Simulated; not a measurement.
**SiC2N4: a vibration from a frozen displacement**

Method: DFT PBE, scalar-relativistic, plane waves, PAW. Settings: plane waves to 420 eV, k-mesh 4×4×4 (Γ-centred), Gaussian smearing 0.05 eV. No spin polarisation. Energies are free energies at this smearing, counted from the undisturbed cell; pressure is positive in compression.

The starting cell (relaxed at this level; it needn't be the usual structure):

```xyz
14
Lattice="6.6863 0.0000 0.0000 0.0000 6.6863 0.0000 0.0000 0.0000 6.6863" Properties=species:S:1:pos:R:3 pbc="T T T"
Si    0.0000    0.0000    0.0000
Si    3.3431    3.3431    3.3431
C     5.0147    5.0147    5.0147
C     5.0147    1.6716    1.6716
C     1.6716    1.6716    5.0147
C     1.6716    5.0147    1.6716
N     5.7125    5.7125    5.7125
N     4.3169    2.3694    2.3694
N     0.9738    0.9738    5.7125
N     2.3694    4.3169    2.3694
N     5.7125    0.9738    0.9738
N     4.3169    4.3169    4.3169
N     0.9738    5.7125    0.9738
N     2.3694    2.3694    4.3169
```

Atom 3 (C) is moved by x along the Cartesian unit vector (0.577, 0.577, 0.577); the cell and all other atoms stay fixed. The cell's volume is 298.92 Å³; the moved atoms weigh 12.011 u together and the others 204.259 u. Some rows repeat others by symmetry and weren't run.

```
  x (Å)  ΔE (meV/cell) total force on the moved atoms along the move (eV/Å) pressure (GPa)
-0.1000         833.11                                               17.1366          0.8922
-0.0833         573.07                                               14.0310          0.6197
-0.0667         364.83                                               11.0780          0.3995
-0.0500         203.88                                                8.2130          0.2283
-0.0333          90.07                                                5.4269          0.1067
-0.0167          22.60                                                2.7088          0.0343
 0.0000           0.00                                                0.0000          0.0100
 0.0167          22.60                                               -2.7088          0.0343
 0.0333          90.07                                               -5.4269          0.1067
 0.0500         203.88                                               -8.2130          0.2283
 0.0667         364.83                                              -11.0780          0.3995
 0.0833         573.07                                              -14.0310          0.6197
 0.1000         833.11                                              -17.1366          0.8922
```

**Question.** What frequency belongs to this motion?

**Answer.** The force constant is k = −dF/dx = 162.201 eV/Å², from the parabola through x = -0.0167, 0 and 0.0167. In every cell the moved atoms swing against the rest, so the mass is μ = m₁m₂/(m₁ + m₂) = 11.344 u, and ν̃ = 521.5 cm⁻¹ × √(|k|/μ) = 1972 cm⁻¹. The pattern needn't be a normal mode: ν̃² is then a weighted mean of the squared nonzero frequencies at the zone centre of this cell, taken without macroscopic field, so it lies between the lowest and the highest of them.

**Question.** How far does the harmonic law reach?

**Answer.** At x = -0.100 Å, kx²/2 = 811.00 meV against the computed 833.11 meV (+2.7 %): the well is still close to harmonic there.

**Question.** The pressure changes with x². What does that say about the frequency under compression?

**Answer.** With E = k(V)x²/2, k ∝ V^(−2γ) and x scaling with the cell as V^(1/3), P − P0 = −∂E/∂V = (2γ − 2/3) ΔE/V. At x = 0.0333 Å, V(P − P0) = 298.92 × 0.09667 / 160.2 eV = 180.35 meV and ΔE = 90.07 meV, so γ = 1/3 + V(P − P0)/(2ΔE) = 1.33. This is the Grüneisen parameter of the motion under uniform scaling of the cell: shrinking the cell evenly by 1 % in volume raises the frequency by about 1.33 %.

Cost: 7 runs of about 2.3 core-minutes in all, on Intel Xeon Processor @ 2.70GHz (shared hosts).